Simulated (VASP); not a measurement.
Set up this calculation in VASP 6.6.1, as the native input.

```yaml
Task: density of states
Functional: PBE
Dispersion: D3
Potentials_or_basis: VASP PAW PBE potentials, release 64 (Zr_sv, S)
Cutoff: 520 eV
k_mesh: 7 × 7 × 7
Occupations: fermi-dirac, width 0.05 eV
Spin: spin-orbit coupling, no magnetisation
k_mesh_for_the_DOS: 11 × 11 × 11
Further_INCAR_settings: ALGO = Fast; EDIFF = 1e-06; NBANDS = 30
```

The system is ZrS.

```
Zr S
1.0
     0.00000    2.62500    2.62500
     2.62500    0.00000    2.62500
     2.62500    2.62500    0.00000
Zr S
1 1
Cartesian
  0.0000 0.0000 0.0000
  2.6250 2.6250 2.6250
```

These files were run (other wordings do the same):

POSCAR

```
ZrS
1.0
    0.0000000000      2.6250000000      2.6250000000
    2.6250000000      0.0000000000      2.6250000000
    2.6250000000      2.6250000000      0.0000000000
Zr S
1 1
Direct
    0.0000000000      0.0000000000      0.0000000000
    0.5000000000      0.5000000000      0.5000000000
```

INCAR.step1

```
ALGO = Fast
EDIFF = 1E-6
ENCUT = 520
GGA = PE
GGA_COMPAT = False
ISIF = 2
ISMEAR = -1
IVDW = 11
LASPH = True
LCHARG = True
LMAXMIX = 4
LREAL = False
LSORBIT = True
LWAVE = False
MAGMOM = 0 0 0 0 0 0
NBANDS = 30
NELM = 80
PREC = Accurate
SIGMA = 0.05
```

KPOINTS.step1

```
k-points
0
Gamma
  7 7 7
```

INCAR.step2

```
ALGO = Fast
EDIFF = 1E-6
ENCUT = 520
GGA = PE
GGA_COMPAT = False
ICHARG = 11
ISIF = 2
ISMEAR = -5
IVDW = 11
LASPH = True
LCHARG = False
LMAXMIX = 4
LORBIT = 11
LREAL = False
LSORBIT = True
LWAVE = False
MAGMOM = 0 0 0 0 0 0
NBANDS = 30
NEDOS = 1001
NELM = 80
PREC = Accurate
SIGMA = 0.05
```

KPOINTS.step2

```
k-points
0
Gamma
  11 11 11
```

Potentials or basis: VASP PAW PBE potentials, release 64 (Zr_sv, S).

Launch:

```bash
$ cat potpaw_PBE.64/Zr_sv/POTCAR potpaw_PBE.64/S/POTCAR > POTCAR
$ cp INCAR.step1 INCAR
$ cp KPOINTS.step1 KPOINTS
$ mpirun -np 1 vasp_ncl > vasp.out
$ cp INCAR.step2 INCAR
$ cp KPOINTS.step2 KPOINTS
$ mpirun -np 1 vasp_ncl > vasp.out
```

Results of the run:

* Valence electrons inside the program's atomic spheres: Zr 9.81; S 3.76
* Dispersion energy per atom: -0.317 eV

Wall time 120 s on 1 thread of Intel(R) Xeon(R) 6975P-C (Granite Rapids) (shared host), peak memory 0.28 GiB.
